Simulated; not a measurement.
Density of states of a InPt3 cell (a random packing after short dynamics, relaxed), per eV and atom, broadened by Gaussian smearing of width 0.1 eV and averaged over bins of 0.3 eV, from 8 eV under the Fermi level at most up to where the solved bands end.

Method: DFT PBE, scalar-relativistic, plane waves, PAW.

Cutoff 420 eV; k points 2×3×3 on the computed 24-atom cell (Γ-centred); Gaussian smearing, width 0.10 eV; no spin polarisation.

```yaml
crystal:
  lattice:
    - [7.67033, 0.12153, 0.60857]
    - [0.12742, 7.26720, 0.27474]
    - [0.63297, 0.27926, 7.62713]
  atoms:
    - { symbol: In, position: [0.56701, 0.37361, 0.93343] }
    - { symbol: In, position: [0.83265, 0.21564, 0.16507] }
    - { symbol: In, position: [0.64316, 0.73669, 0.15905] }
    - { symbol: In, position: [0.04432, 0.86036, 0.26324] }
    - { symbol: In, position: [0.76746, 0.97955, 0.80237] }
    - { symbol: In, position: [0.19114, 0.78064, 0.66933] }
    - { symbol: Pt, position: [0.49948, 0.28900, 0.30800] }
    - { symbol: Pt, position: [0.17994, 0.24313, 0.20069] }
    - { symbol: Pt, position: [0.02925, 0.10545, 0.53397] }
    - { symbol: Pt, position: [0.19220, 0.44114, 0.51775] }
    - { symbol: Pt, position: [0.70365, 0.30423, 0.56562] }
    - { symbol: Pt, position: [0.96066, 0.66595, 0.96735] }
    - { symbol: Pt, position: [0.08895, 0.04397, 0.92647] }
    - { symbol: Pt, position: [0.70013, 0.96199, 0.43802] }
    - { symbol: Pt, position: [0.43211, 0.02913, 0.00165] }
    - { symbol: Pt, position: [0.37692, 0.13183, 0.65493] }
    - { symbol: Pt, position: [0.36411, 0.93540, 0.35412] }
    - { symbol: Pt, position: [0.93079, 0.51190, 0.31564] }
    - { symbol: Pt, position: [0.83086, 0.66136, 0.62984] }
    - { symbol: Pt, position: [0.51240, 0.60900, 0.49487] }
    - { symbol: Pt, position: [0.91426, 0.34868, 0.80735] }
    - { symbol: Pt, position: [0.30867, 0.59522, 0.17769] }
    - { symbol: Pt, position: [0.49364, 0.72739, 0.82865] }
    - { symbol: Pt, position: [0.24064, 0.42220, 0.86811] }
```

```tsv
E − E_F (eV)	total	Pt 5d	In 5p	Pt 6s	In 5s
-7.90	0.126	0.010	0.024	0.051	0.037
-7.60	0.153	0.017	0.030	0.055	0.047
-7.30	0.219	0.039	0.038	0.067	0.070
-7.00	0.257	0.058	0.041	0.070	0.081
-6.70	0.307	0.093	0.046	0.077	0.084
-6.40	0.330	0.119	0.049	0.089	0.064
-6.10	0.391	0.174	0.057	0.110	0.043
-5.80	0.584	0.334	0.069	0.136	0.035
-5.50	0.813	0.558	0.071	0.148	0.025
-5.20	0.987	0.760	0.064	0.127	0.024
-4.90	1.085	0.906	0.066	0.084	0.017
-4.60	1.214	1.047	0.073	0.064	0.016
-4.30	1.424	1.244	0.087	0.059	0.016
-4.00	1.588	1.406	0.088	0.057	0.015
-3.70	1.575	1.405	0.084	0.050	0.013
-3.40	1.491	1.330	0.082	0.042	0.013
-3.10	1.403	1.251	0.076	0.039	0.014
-2.80	1.384	1.239	0.071	0.037	0.012
-2.50	1.451	1.295	0.080	0.038	0.012
-2.20	1.356	1.217	0.067	0.037	0.011
-1.90	1.418	1.283	0.061	0.037	0.013
-1.60	1.461	1.339	0.053	0.034	0.012
-1.30	1.463	1.344	0.047	0.034	0.015
-1.00	1.404	1.287	0.045	0.035	0.015
-0.70	1.259	1.143	0.043	0.038	0.015
-0.40	1.085	0.963	0.047	0.040	0.017
-0.10	0.819	0.691	0.050	0.042	0.019
0.20	0.607	0.437	0.069	0.052	0.026
0.50	0.465	0.277	0.080	0.054	0.027
0.80	0.476	0.240	0.103	0.066	0.033
1.10	0.301	0.139	0.064	0.047	0.026
1.40	0.356	0.138	0.079	0.067	0.039
```

The columns after the total are the largest Löwdin projections on the valence shells of the potentials, so they needn't add up, and the weight of a shell that a potential lacks goes to other orbitals. The cell has no gap on the mesh.

The relaxation stopped before its thresholds.

The k mesh is coarse. Spin-orbit coupling is left out, which matters for the bands of heavy elements.

Cost: 2 runs of about 27 core-minutes in all (earlier runs that led there not counted), on AMD EPYC (Zen 3) (shared hosts).